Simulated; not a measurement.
## ZnGeO₃ (R-3) at 2 levels of theory

One geometry, relaxed with PBE; plane waves with PAW potentials, scalar-relativistic. No spin polarisation. Gaps are the least over mesh and band path; pressure is positive in compression.

```cif
data_structure
_symmetry_space_group_name_H-M 'R-3:H'
_symmetry_Int_Tables_number 148
_cell_length_a 5.0402
_cell_length_b 5.0402
_cell_length_c 14.0713
_cell_angle_alpha 90.000
_cell_angle_beta 90.000
_cell_angle_gamma 120.000
_cell_volume 309.57
loop_
_atom_site_label
_atom_site_type_symbol
_atom_site_symmetry_multiplicity
_atom_site_Wyckoff_symbol
_atom_site_fract_x
_atom_site_fract_y
_atom_site_fract_z
_atom_site_occupancy
Zn1 Zn 6 c 0.33333 0.66667 0.03601 1
Ge1 Ge 6 c 0.00000 0.00000 0.15662 1
O1 O 18 f 0.69517 0.65157 0.09041 1
```

```
level  cutoff (eV)  k mesh  gap (eV)  pressure (GPa)
  PBE          420   6×6×6      2.15             0.0
```

Problem. What comes out on the same cell with r2SCAN?

Solution.
| level | cutoff (eV) | k mesh | gap (eV) | pressure (GPa) |
| --- | --- | --- | --- | --- |
| r2SCAN | 500 | 6×6×6 | 2.79 | -8.9 |

It was relaxed from a Materials Project cell.

Wall times with 10 atoms in the input, where recorded: PBE cell relaxation, 1.8 min; PBE single point, 3 min; r2SCAN single point, 3.8 min. They ran on one thread of Arm Neoverse V2. This isn't a like-for-like benchmark. The hosts were shared, so the times are rough. The program was a development build.
